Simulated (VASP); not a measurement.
Crystal: Ta2H.

```
Ta H
1.0
     1.72050   -2.37147    0.00000
     1.72050    2.37147    0.00000
     0.00000    0.00000    4.75857
Ta H
2 1
Direct
  0.00000 0.50000 0.26457
  0.50000 0.00000 0.73543
  0.00000 0.00000 0.00000
```

The cell comes from a database or a generator and needn't be the stable form of this composition.

| Quantity | Value |
| --- | --- |
| Program | VASP 6.6.1 |
| Task | relaxation of cell and atoms |
| Functional | RPBE |
| Potentials or basis | VASP PAW PBE potentials, release 64 (Ta_pv, H) |
| Cutoff | 600 eV |
| k mesh | 16 × 16 × 10 |
| Occupations | gaussian, width 0.1 eV |
| Spin | no spin polarisation |

At the start: pressure 5.5 GPa; volume 12.94 Å³/atom.

Q: Where does the relaxation end?

A: Over 10 steps the energy falls by 6.2 meV/atom and the volume is 13.28 Å³/atom (+2.6 %); space group C222 (No. 21, to 0.05 Å).

Step by step:
| step | energy change (eV) | largest force (eV/Å) | pressure (GPa) | volume (Å³) |
| --- | --- | --- | --- | --- |
| 1 | 0.0000 | 0.0316 | 5.53 | 38.83 |
| 2 | 0.0162 | 0.0708 | -6.97 | 41.40 |
| 3 | -0.0182 | 0.0145 | -0.11 | 39.89 |
| 4 | -0.0182 | 0.0137 | 0.00 | 39.87 |
| 5 | -0.0185 | 0.0018 | 0.03 | 39.85 |
| 6 | -0.0186 | 0.0199 | 0.06 | 39.83 |
| 7 | -0.0186 | 0.0172 | 0.06 | 39.84 |
| 8 | -0.0186 | 0.0001 | -0.10 | 39.86 |
| 9 | -0.0186 | 0.0062 | -0.05 | 39.86 |
| 10 | -0.0186 | 0.0030 | 0.03 | 39.84 |

Final structure:
```
Ta H
1.0
     1.72463   -2.39616    0.00000
     1.72463    2.39616    0.00000
     0.00000    0.00000    4.82015
Ta H
2 1
Direct
  0.00000 0.50000 0.26447
  0.50000 0.00000 0.73553
  0.00000 0.00000 0.00000
```

Caveat: the PAW data sets were made with another functional, which shifts forces and pressure a little.

Run time: the RPBE cell relaxation behind this (3 atoms in its input) took 12 min on one MPI rank of Intel Xeon Platinum 8488C (Sapphire Rapids). Launch command: `mpirun -np 1 vasp_std > vasp.out`. The host was shared with other jobs, which can slow a run.
